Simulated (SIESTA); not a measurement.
## SnS in SIESTA: the effect of functional

SnS:

```
Sn S
1.0
     0.00000    2.90000    2.90000
     2.90000    0.00000    2.90000
     2.90000    2.90000    0.00000
Sn S
1 1
Direct
  0.50000 0.50000 0.50000
  0.00000 0.00000 0.00000
```

Measurements of this composition are mostly on another form, of space group No. 62.

Alike in all runs:

| Item | Value |
| --- | --- |
| Program | SIESTA 5.4.2 |
| Task | band structure |
| Basis | DZP (energy shift 0.003 Ry; two zetas on semicore shells) |
| Grid cutoff | 500 Ry |
| Energy shift | 0.003 Ry |
| k mesh | 8 × 8 × 8 |
| Occupations | fermi-dirac, width 0.05 eV |
| Spin | no spin polarisation |

Q: One run gave: pressure 0.3 GPa. Which functional did it use?
A. PBEsol
B. LDA
C. vdW-DF-cx
D. AM05
E. BLYP

A: C.

```csv
functional,potentials or basis,pressure (GPa)
LDA,PseudoDojo 0.4 standard (LDA files),-2.4
PBEsol,PseudoDojo 0.4 standard (PBEsol files),-0.8
AM05,PseudoDojo 0.4 standard (PBEsol files),-0.5
BLYP,PseudoDojo 0.4 standard (PBE files),6.6
vdW-DF-cx,PseudoDojo 0.4 standard (PBE files),0.3
```

Caveats: the basis of atomic orbitals isn't converged, which shifts pressures, moduli and gaps; the potentials were made for another functional, which shifts forces and pressure (some runs).

Wall times with 2 atoms in the input: BLYP band structure, 23 s; AM05 band structure, 25 s; LDA band structure, 30 s; PBEsol band structure, 30 s; vdW-DF-cx band structure, 37 s. They ran on one thread of Arm Neoverse V1 or Arm Neoverse V2. Launch command of the longest: `siesta < SnS.fdf > SnS.out 2>&1`. Each time covers all that its run computed. The hosts were shared with other jobs.
